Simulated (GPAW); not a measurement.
As:

```
As
1.0
     1.88080    1.08588    3.51406
    -1.88080    1.08588    3.51406
     0.00000   -2.17176    3.51406
As
2
Direct
  0.22600 0.22600 0.22600
  0.77400 0.77400 0.77400
```

```yaml
Program: GPAW 26.7.0
Task: relaxation of cell and atoms
Functional: LDA
Potentials_or_basis: the program's PAW data sets (release 1.2.1) made for this functional
Cutoff: 600 eV
Basis: pw
k_mesh: 6 × 6 × 6
Occupations: fermi-dirac, width 0.05 eV
Spin: no spin polarisation
```

At the start: pressure -1.3 GPa; volume 21.53 Å³/atom.

Task: Where does the relaxation end?

Result: Over 7 steps the energy falls by 10.6 meV/atom and the volume is 20.56 Å³/atom (-4.5 %); space group R-3m (No. 166, to 0.05 Å).

Step by step:
```
step  energy change (eV)  largest force (eV/Å)  pressure (GPa)  volume (Å³)
   1              0.0000                0.2122           -1.26        43.06
   2             -0.0026                0.1839           -1.15        42.90
   3             -0.0152                0.0294            0.10        41.41
   4             -0.0160                0.0406            0.23        41.24
   5             -0.0184                0.0605            0.49        40.90
   6             -0.0202                0.0511            0.41        40.89
   7             -0.0212                0.0016            0.01        41.11
```

Final structure:
```
As
1.0
     1.88334    1.08735    3.34603
    -1.88334    1.08735    3.34603
     0.00000   -2.17469    3.34603
As
2
Cartesian
  0.0000 0.0000 2.3036
  0.0000 0.0000 7.7345
```

Caveat: the real-space grid changes only in steps as the cell moves.

Timing: the LDA cell relaxation behind this (2 atoms in its input) took 79 s of wall time on one thread of Arm Neoverse V1. The host was shared with other jobs, which can slow a run.
